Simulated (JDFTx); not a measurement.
HRh:

```
Rh H
1.0
     0.00000    2.01248    2.01248
     2.01248    0.00000    2.01248
     2.01248    2.01248    0.00000
Rh H
1 1
Direct
  0.00000 0.00000 0.00000
  0.50000 0.50000 0.50000
```

The cell comes from a database or a generator and needn't be the stable form of this composition.

* Program: JDFTx 1.7.0 (patched build)
* Task: single point
* Functional: PBE
* Potentials or basis: PseudoDojo-SR-PBE-0.5-standard
* Cutoff: 1197 eV
* Density cutoff: 9578 eV
* k mesh: 11 × 11 × 11
* Occupations: fermi-dirac, width 0.05 eV
* Spin: no spin polarisation

On this cell: pressure 2.5 GPa; largest force zero by symmetry; band gap on the k mesh none (metal or under the smearing width).

The same run follows on a disturbed copy (atoms moved at random, drawn with an rms of 0.05 Å):

```
Rh H
1.0
     0.00000    2.01248    2.01248
     2.01248    0.00000    2.01248
     2.01248    2.01248    0.00000
Rh H
1 1
Cartesian
  -0.0769 -0.0207 -0.0289
  2.0463 1.9910 2.0233
```

Task: What does the disturbed cell give?

Result: The energy (extrapolated to zero smearing) moves by +1.0 meV/atom; pressure 3.1 GPa; largest force 0.046 eV/Å; band gap on the k mesh none (metal or under the smearing width).

Forces on the atoms (eV/Å):
```
Rh   0.044  0.000  0.011
H   -0.044  0.000 -0.011
```

Stress tensor (GPa, compression positive):
```
 3.54  0.00 -0.04
 0.00  2.78  0.00
-0.04  0.00  2.87
```

Cost: of two timed runs behind this (PBE single point; inputs of 2 atoms), the shorter took 62 s of wall time and the longer 12 min, on one thread of Arm Neoverse V1. Launch command: `jdftx -c 1 -i HRh.in -o HRh.out`. The hosts were shared with other jobs, which can slow a run.
